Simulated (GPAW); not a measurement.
ZrC:

```
Zr C
1.0
     0.00000    2.36500    2.36500
     2.36500    0.00000    2.36500
     2.36500    2.36500    0.00000
Zr C
1 1
Cartesian
  2.3650 2.3650 2.3650
  0.0000 0.0000 0.0000
```

| Quantity | Value |
| --- | --- |
| Program | GPAW 26.7.0 |
| Task | relaxation of cell and atoms |
| Functional | PBEsol |
| Potentials or basis | PAW data sets generated in the run's folder for this functional |
| Cutoff | 800 eV |
| Basis | pw |
| k mesh | 10 × 10 × 10 |
| Occupations | fermi-dirac, width 0.05 eV |
| Spin | no spin polarisation |

At the start: pressure -9.3 GPa; volume 13.23 Å³/atom.

How do energy, volume and symmetry change on relaxing?

Over 4 steps the energy falls by 16.1 meV/atom and the volume is 12.67 Å³/atom (-4.2 %); space group Fm-3m (No. 225, to 0.05 Å).

Step by step:
```
step  energy change (eV)  largest force (eV/Å)  pressure (GPa)  volume (Å³)
   1              0.0000                0.0000           -9.31        26.46
   2             -0.0202                0.0000           -5.93        26.02
   3             -0.0321                0.0000            0.28        25.31
   4             -0.0322                0.0000           -0.01        25.35
```

Final structure:
```xyz
2
Lattice="0.0000 2.3314 2.3314 2.3314 0.0000 2.3314 2.3314 2.3314 0.0000" Properties=species:S:1:pos:R:3 pbc="T T T"
Zr    2.3314    2.3314    2.3314
C     0.0000    0.0000    0.0000
```

Caveat: the real-space grid changes only in steps as the cell moves.

Run time: the PBEsol cell relaxation behind this (2 atoms in its input) took 1.7 min (wall time) on one thread of Arm Neoverse V1. The host was shared with other jobs.
